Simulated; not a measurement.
Crystal: MoS2.

```xyz
6
Lattice="3.1690 0.0000 0.0000 -1.5845 2.7444 0.0000 0.0000 0.0000 12.3240" Properties=species:S:1:pos:R:3 pbc="T T T"
Mo    1.5845    0.9148    9.2430
Mo    0.0000    1.8296    3.0810
S     1.5845    0.9148    4.6461
S     0.0000    1.8296   10.8081
S     1.5845    0.9148    1.5159
S     0.0000    1.8296    7.6779
```

| Quantity | Value |
| --- | --- |
| Program | unnamed code |
| Task | relaxation of cell and atoms |
| Functional | RPBE |
| Potentials or basis | built-in PAW |
| Cutoff | 420 eV (not typed: the program's choice for these potentials) |
| k mesh | 10 × 10 × 3 |
| Occupations | fermi-dirac, width 0.05 eV |
| Spin | no spin polarisation |

At the start: volume 17.86 Å³/atom.

Q: How do energy, volume and symmetry change on relaxing?

A: It ends after 14 steps and the volume is 23.92 Å³/atom (+33.9 %); space group P6_3/mmc (No. 194, to 0.05 Å).

The path:
```csv
step,energy change (eV),largest force (eV/Å),volume (Å³)
1,0.0000,0.0007,107.18
2,-0.1363,0.3123,118.21
3,-0.2309,0.1343,121.12
4,-0.2688,0.0602,126.57
5,-0.2764,0.0122,130.74
6,-0.2768,0.0030,130.11
7,-0.2959,0.0008,130.11
8,-0.3057,0.0050,133.64
9,-0.3125,0.0596,138.98
10,-0.3140,0.0002,141.42
11,-0.3140,0.0057,143.20
12,-0.3139,0.0004,143.47
13,-0.3139,0.0000,143.50
14,-0.3168,0.0001,143.50
```

Final structure:
```
Mo S
1.0
     3.21005    0.00000    0.00000
    -1.60502    2.77998    0.00000
     0.00000    0.00000   16.08083
Mo S
2 4
Cartesian
  1.6050 0.9267 12.0606
  0.0000 1.8533 4.0202
  1.6050 0.9267 5.5841
  0.0000 1.8533 13.6245
  1.6050 0.9267 2.4563
  0.0000 1.8533 10.4967
```

Caveat: the volume moved by over 15 %; the plane-wave basis is chosen anew once the cell has moved, so the energies of steps on either side of that aren't comparable; this functional lacks dispersion, which binds the layers, so the pressure and a relaxed spacing across them are unreliable, and here the layers came unbound; the volume moved by +34 % from the deposited cell, more than functionals usually miss; the PAW data sets come from PBE, with cores solved anew for the run's functional, which leaves a small shift of forces and pressure.

Timing: the RPBE cell relaxation behind this (6 atoms in its input) needed 1.8 min of wall time on 2 threads of Intel Xeon at 2.5 GHz (Skylake/Cascade Lake), with a peak memory of 0.49 GiB. Launch command: `dft run input.yaml --threads 2 --pin off --max-ram 5632MiB --backend cpu --events-out ev --progress --plain --runs-dir out`. The host was shared, so the time is rough. The program was a development build.
